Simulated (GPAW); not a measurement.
**Cr: relaxation of cell and atoms with PBEsol+D4**

Crystal: Cr.

```
Cr
1.0
     1.14705   -2.46703    0.00000
     1.14705    2.46703    0.00000
     0.00000    0.00000    4.06431
Cr
2
Direct
  0.87053 0.12947 0.75000
  0.12947 0.87053 0.25000
```

This isn't the form of Cr at room conditions, which is bcc.

```yaml
Program: GPAW 26.7.0
Task: relaxation of cell and atoms
Functional: PBEsol
Dispersion: D4
Potentials_or_basis: PAW data sets generated in the run's folder for this functional
Cutoff: 600 eV
Basis: pw
k_mesh: 10 × 10 × 5
Occupations: fermi-dirac, width 0.05 eV
Spin: collinear spin, ferromagnetic start
Starting_moments: "[3.0, 3.0] μB"
Maxiter: 150
Optimizer: BFGS
Fmax: 0.02 eV/Å
Max_steps: 60
Convergence: density=1e-05 forces=0.0001
```

* Relaxed volume: 11.22 Å³/atom
* Relaxed cell: a = 2.653 Å, b = 2.653 Å, c = 4.170 Å, α = 90.00°, β = 90.00°, γ = 130.12°
* Space group after relaxing (to 0.05 Å): Cmcm (No. 63)
* Energy gained by relaxing: 18.1 meV/atom
* Ionic steps: 10
* Pressure after relaxing: -0.2 GPa
* Band gap on the k mesh: none (metal or under the smearing width)
* Net moment: 0.00 μB per cell
* Dispersion energy per atom: -0.266 eV

Stress tensor (GPa, compression positive):
```
-0.10  0.00  0.00
 0.00 -0.11  0.00
 0.00  0.00 -0.26
```

Step by step:
```csv
step,energy change (eV),largest force (eV/Å),pressure (GPa),volume (Å³)
1,0.0000,0.1463,-6.37,23.00
2,-0.0088,0.1504,-3.98,22.78
3,-0.0175,0.1589,1.56,22.30
4,-0.0195,0.1575,1.89,22.27
5,-0.0322,0.0038,2.49,22.23
6,-0.0352,0.0580,0.69,22.37
7,-0.0358,0.0418,0.09,22.42
8,-0.0361,0.0253,-0.27,22.45
9,-0.0362,0.0115,-0.32,22.46
10,-0.0363,0.0013,-0.16,22.44
```

Final structure:
```yaml
crystal:
  lattice:
    - [1.11864, -2.40539, 0.00000]
    - [1.11864, 2.40539, 0.00000]
    - [0.00000, 0.00000, 4.17005]
  atoms:
    - { symbol: Cr, position: [0.85935, 0.14065, 0.75000] }
    - { symbol: Cr, position: [0.14065, 0.85935, 0.25000] }
```

Levels at points of the mesh, in eV from the Fermi level:
Spin up:
| k point | band 3 | band 4 | band 5 | band 6 | band 7 | band 8 | band 9 | band 10 |
| --- | --- | --- | --- | --- | --- | --- | --- | --- |
| (0.00, 0.00, 0.00) | -2.25 | -1.98 | -0.46 | -0.32 | 0.51 | 1.09 | 1.19 | 1.69 |
| (0.50, 0.00, 0.00) | -3.81 | -1.47 | -0.14 | -0.07 | 0.28 | 2.17 | 2.24 | 2.44 |
| (0.50, 0.50, 0.00) | -3.05 | -2.25 | -1.87 | -1.53 | 0.76 | 2.37 | 2.73 | 2.78 |
Spin down:
```tsv
k point	band 3	band 4	band 5	band 6	band 7	band 8	band 9	band 10
(0.00, 0.00, 0.00)	-2.25	-1.98	-0.46	-0.32	0.51	1.09	1.19	1.69
(0.50, 0.00, 0.00)	-3.81	-1.47	-0.14	-0.07	0.28	2.17	2.24	2.44
(0.50, 0.50, 0.00)	-3.05	-2.25	-1.87	-1.53	0.76	2.37	2.73	2.78
```

Wall time 8.6 min on 1 thread of Arm Neoverse V2, with other jobs on the host, peak memory 0.5 GiB.

Caveat: each step starts from the last one's moments, so a moment once lost doesn't come back; the starting moments collapsed, and a magnetic state may lie lower; the real-space grid changes only in steps as the cell moves; pairwise dispersion overbinds metals, which lowers pressure and volume.
